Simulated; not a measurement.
## LaSb under changes of volume

One of the cells (34.170 Å³/atom); the others are scaled copies at fixed shape and fractional positions:

```
La Sb
1.0
     0.00000    3.24500    3.24500
     3.24500    0.00000    3.24500
     3.24500    3.24500    0.00000
La Sb
1 1
Direct
  0.00000 0.00000 0.00000
  0.50000 0.50000 0.50000
```

```yaml
Program: an electronic-structure code
Functional: LDA
Potentials_or_basis: all-electron LAPW, scalar-relativistic
Cutoff: 162 eV (chosen from the basis error)
Basis_error_allowed: 0.001 eV/atom
k_mesh: 7 × 7 × 7
Occupations: fermi-dirac, width 0.05 eV
Spin: no spin polarisation
```

```csv
volume (Å³/atom),energy over the lowest point (meV/atom),pressure (GPa)
32.120,?,?
32.803,0.00,0.0
33.487,2.50,-1.2
34.170,9.93,-2.3
34.853,21.77,-3.3
35.537,37.55,-4.1
36.220,56.81,-4.9
```

**Question.** What does the run at 32.120 Å³/atom give?

**Answer.** Energy over the lowest point 3.00 meV/atom; pressure 1.4 GPa.

Worked out: A Birch-Murnaghan fit of order 3 (a polynomial in V^(-2/3)) to the other rows has its minimum at 32.82 Å³/atom with B0 = V·E''(V) = 62 GPa and B' = 4.5. It gives 3.05 meV/atom at 32.120 Å³/atom, against the run's 3.00, and -dE/dV = 1.4 GPa, against 1.4.

Energies are extrapolated to zero smearing.

Cost: 7 timed runs behind this (LDA single point; inputs of 2 atoms) took 3.1 to 3.7 s of wall time each (median 3.3 s), on 2 threads of Arm Neoverse V1. Launch command: `dft run input.yaml --threads 2 --pin off --max-ram 6144MiB --backend cpu --events-out ev --progress --plain --runs-dir out`. The hosts were shared, so the times are rough. The program was a development build.
